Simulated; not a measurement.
## Lattice dynamics at Γ of BaSrO2 (P4/mmm)

Perturbation theory with PBEsol in a PAW code on the PBEsol cell, ground state and force constants on a 6×6×4 mesh. No spin polarisation and no zero-point or thermal motion.

Space group P4/mmm (No. 123), tetragonal; a = 3.767 Å, c = 5.322 Å in the conventional setting, 18.89 Å³ an atom. Around Ba lie 6 O at 2.66 Å; around Sr lie 6 O at 2.66 Å; around O lie 2 Ba at 2.66 Å and 4 Sr at 2.66 Å; around O lie 2 Sr at 2.66 Å and 4 Ba at 2.66 Å.

```cif
data_structure
_symmetry_space_group_name_H-M 'P 1'
_symmetry_Int_Tables_number 1
_cell_length_a 3.7674
_cell_length_b 3.7674
_cell_length_c 5.3223
_cell_angle_alpha 90.000
_cell_angle_beta 90.000
_cell_angle_gamma 90.000
_cell_volume 75.54
loop_
_atom_site_label
_atom_site_type_symbol
_atom_site_fract_x
_atom_site_fract_y
_atom_site_fract_z
_atom_site_occupancy
Ba1 Ba 0.50000 0.50000 0.50000 1
Sr1 Sr 0.00000 0.00000 0.00000 1
O1 O 0.50000 0.50000 0.00000 1
O2 O 0.00000 0.00000 0.50000 1
```

Optical modes without the longitudinal term (negative means imaginary):
```tsv
ω (cm⁻¹)	degeneracy	IR intensity, summed over the level ((D/Å)²/amu)
-74	1	12.88
47	2	23.05
101	2	0.96
164	1	1.30
207	2	21.62
274	1	8.55
```

One optical level at Γ is imaginary (74i cm⁻¹, printed negative). By the program's warning the force constants, and with them frequencies and ε⁰, aren't converged on this mesh, so whether the cell is unstable needs a finer one. Of the real levels 5 are infrared active, the strongest at 47 cm⁻¹.

The clamped-ion dielectric constant comes out as 4.09 in all directions. Born charges, averaged over directions: Ba +2.75, Sr +2.47, O -2.68 to -2.55 e.

For comparison, on the r2SCAN cell the mean ε∞ is 3.71 with r2SCAN (ground state on 6×6×4; least gap 2.62 eV), 4.01 with PBE (ground state on 6×6×4; least gap 2.24 eV).

The runs are scalar-relativistic, without spin-orbit coupling.

Run times: 8 timed runs behind this took 4 to 70 s of wall time each (median 13 s), on 2 threads of Arm Neoverse V2. Among them: PBE band structure (4 atoms), 4 s; r2SCAN single point (4 atoms), 6.5 s; PBEsol relaxation (4 atoms), 9.2 s; PBE relaxation (4 atoms), 11 s; r2SCAN relaxation (4 atoms), 16 s; PBEsol phonon run, 58 s. Launch command: `dft run input.yaml --threads 2 --pin off --max-ram 2211MiB --backend cpu --events-out ev --progress --plain --runs-dir out`. This isn't a like-for-like benchmark. The hosts were shared, and the program was a development build.
